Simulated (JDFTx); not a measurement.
Crystal: SrB6.

```
CELL_PARAMETERS angstrom
4.19000 0.00000 0.00000
0.00000 4.19000 0.00000
0.00000 0.00000 4.19000
ATOMIC_POSITIONS crystal
Sr 0.00000 0.00000 0.00000
B 0.50000 0.79300 0.50000
B 0.50000 0.20700 0.50000
B 0.79300 0.50000 0.50000
B 0.20700 0.50000 0.50000
B 0.50000 0.50000 0.79300
B 0.50000 0.50000 0.20700
```

Program: JDFTx 1.7.0 (patched build). Alike in all runs: task single point; no spin polarisation; cell as given; k mesh 6 × 6 × 6; cutoff (eV) 1034; smearing fermi-dirac 0.05 eV.

Problem. Order these runs on this cell by their pressure, lowest first.
A. level PBE; potentials or basis PseudoDojo-SR-PBE-0.5-standard with smoothed tails
B. level LDA; potentials or basis PseudoDojo-SR-LDA-0.4.1-standard with smoothed tails
C. level PBEsol; potentials or basis PseudoDojo-SR-PBEsol-0.4.1-standard with smoothed tails

Solution. B (-4.8 GPa), C (-0.2 GPa), A (1.9 GPa).

Wall time of the runs with 7 atoms in the input: LDA single point, 3.6 min; PBEsol single point, 3.6 min; PBE single point, 4 min. They ran on one thread of Arm Neoverse V1. This isn't a like-for-like benchmark. The hosts were shared with other jobs.
